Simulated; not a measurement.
Crystal: BaO2.

```
Ba O
1.0
    -1.90080    1.90080    3.38930
     1.90080   -1.90080    3.38930
     1.90080    1.90080   -3.38930
Ba O
1 2
Cartesian
  0.0000 0.0000 0.0000
  0.0000 0.0000 4.1302
  0.0000 0.0000 2.6484
```

```yaml
Program: an electronic-structure code
Task: relaxation of cell and atoms
Functional: PBE0
Potentials_or_basis: built-in PAW
Cutoff: "420 eV (not typed: the program's choice for these potentials)"
k_mesh: 6 × 6 × 6
Occupations: fermi-dirac, width 0.05 eV
Spin: no spin polarisation
```

At the start: volume 16.33 Å³/atom.

Question: How do energy, volume and symmetry change on relaxing?

Answer: It ends after 8 steps and the volume is 16.53 Å³/atom (+1.2 %); space group I4/mmm (No. 139, to 0.05 Å).

Step by step:
```tsv
step	energy change (eV)	largest force (eV/Å)	volume (Å³)
1	0.0000	0.6746	48.98
2	-0.0024	0.1977	50.59
3	-0.0077	0.3010	49.66
4	-0.0105	0.0056	49.61
5	-0.0106	0.0015	49.57
6	-0.0117	0.0007	49.57
7	-0.0116	0.0000	49.58
8	-0.0118	0.0001	49.58
```

Final structure:
```xyz
3
Lattice="-1.9019 1.9019 3.4265 1.9019 -1.9019 3.4265 1.9019 1.9019 -3.4265" Properties=species:S:1:pos:R:3 pbc="T T T"
Ba    0.0000    0.0000    0.0000
O     0.0000    0.0000    4.1559
O     0.0000    0.0000    2.6972
```

Caveat: the plane-wave basis is chosen anew once the cell has moved, so the energies of steps on either side of that aren't comparable; the pressure holds a Pulay correction of +0.4 GPa for the finite cutoff; the PAW data sets come from PBE, with cores solved anew for the run's functional, which leaves a small shift of forces and pressure.

The PBE0 cell relaxation behind this (3 atoms in its input) took 6.1 min (wall time) on 2 threads of Intel Xeon at 2.7 GHz, with a peak memory of 1.8 GiB. The command was `dft run input.yaml --threads 2 --pin off --max-ram 5632MiB --backend cpu --events-out ev --progress --plain --runs-dir out`. The host was shared, so the time is rough. The program was a development build.
